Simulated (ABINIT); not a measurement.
A run of ABINIT 10.8.3 (patched build) is set up as follows.

The input run.py:

```python
import json, os
import numpy as np
from ase.eos import EquationOfState
from ase.units import GPa
from ase.calculators.mixing import SumCalculator
from dftd3.ase import DFTD3
from ase.calculators.abinit import Abinit, AbinitProfile
from ase import Atoms

atoms = Atoms(['W', 'C'],
              cell=[[2.9065, 0.0, 0.0], [-1.45325, 2.5171028361, 0.0], [0.0, 0.0, 2.8366]],
              scaled_positions=[[0.0, 0.0, 0.0], [0.6666666667, 0.3333333333, 0.5]],
              pbc=True)

profile = AbinitProfile(command='abinit', pp_paths=[os.path.abspath('pseudos')])
params = dict(
    pps='pawxml', xc='PBE',
    ecut=544.2277,
    pawecutdg=1088.4554,
    kptopt=1,
    ngkpt=[10, 10, 9],
    nshiftk=1,
    shiftk=[0.0, 0.0, 0.0],
    ixc=15,
    nband=13,
    occopt=3,
    tsmear=0.05,
    nstep=100,
    tolvrs=1e-09,
    prtwf=0,
    prtden=0,
)

cell0 = atoms.cell.copy()
volumes, energies = [], []
for i, x in enumerate([0.94, 0.96, 0.98, 1.0, 1.02, 1.04, 1.06]):
    atoms.set_cell(cell0 * x ** (1 / 3), scale_atoms=True)
    atoms.calc = SumCalculator([Abinit(profile=profile, directory=f'v{i}', **params), DFTD3(method='rpbe', damping='d3bj')])
    volumes.append(atoms.get_volume() / len(atoms))
    dft, disp = atoms.calc.mixer.calcs
    energies.append((dft.get_property('free_energy', atoms) + disp.get_property('energy', atoms)) / len(atoms))
    print(f'{x:5.2f} {volumes[-1]:10.5f} A^3/atom {energies[-1]:14.6f} eV/atom', flush=True)
    json.dump(dict(volumes=volumes, energies=energies), open('results.json', 'w'))
v0, e0, b0 = EquationOfState(volumes, energies, eos='birchmurnaghan').fit()
print(f'V0 {v0:.4f} A^3/atom  E0 {e0:.6f} eV/atom  B0 {b0 / GPa:.2f} GPa')
```

Potentials or basis: JTH PAW PBE v2.0.

Launch:

```sh
$ python run.py
```

(1) Predict the equilibrium volume.

(2) Estimate the bulk modulus at fixed shape and positions.

## Answers

(1) 9.61 Å³/atom (rough: see the caveat).

(2) 479 GPa (rough).

Caveat: pressures at fixed basis lie under the slope of the energies; the minimum lies near or beyond the end of the volumes run; the log and the count of SCF iterations are those of the last ABINIT call alone; the cell was scaled at fixed shape and fractional positions, which overstates the stiffness of a crystal with free parameters, most of all of layers and chains; the PAW data sets were made with another functional, which shifts forces and pressure a little.

The RPBE+D3(BJ) equation of state behind this (2 atoms in its input) took 92 s of wall time on one thread of Intel Xeon 6975P-C (Granite Rapids). The host was shared with other jobs.
